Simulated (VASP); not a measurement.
WO3, 4 atoms in the cell. It takes space group Pm-3m (No. 221, cubic). The conventional cell has a = 3.787 Å, b = 3.787 Å, c = 3.787 Å, α = 90.00°, β = 90.00°, γ = 90.00°. W (site symmetry m-3m) is surrounded by 6 O at 1.89 Å. Around O (site symmetry 4/mmm) lie 2 W at 1.89 Å. The cell comes from a database or a generator and needn't be the stable form of this composition.

- Program: VASP 6.6.1
- Task: single point
- Functional: PBE
- Potentials or basis: VASP PAW PBE potentials, release 64 (W_sv, O)
- Cutoff: 520 eV
- k mesh: 8 × 8 × 8
- Occupations: gaussian, width 0.02 eV
- Spin: no spin polarisation
- Dipole correction: no
- Further INCAR settings: ALGO = Normal; EDIFF = 1e-06; NBANDS = 24

Potentials or basis: VASP PAW PBE potentials, release 64 (W_sv, O).

Launch:

```bash
$ cat potpaw_PBE.64/W_sv/POTCAR potpaw_PBE.64/O/POTCAR > POTCAR
$ mpirun -np 1 vasp_std > vasp.out
```

Hardware: 1 thread of Intel(R) Xeon(R) Platinum 8559C (Emerald Rapids), on a shared host.

Task: Estimate the wall time of this run.

Result: It took 16 s on 1 thread of Intel(R) Xeon(R) Platinum 8559C (Emerald Rapids), on a shared host, peak memory 0.17 GiB. Counts: scf iterations 14, k points 35.
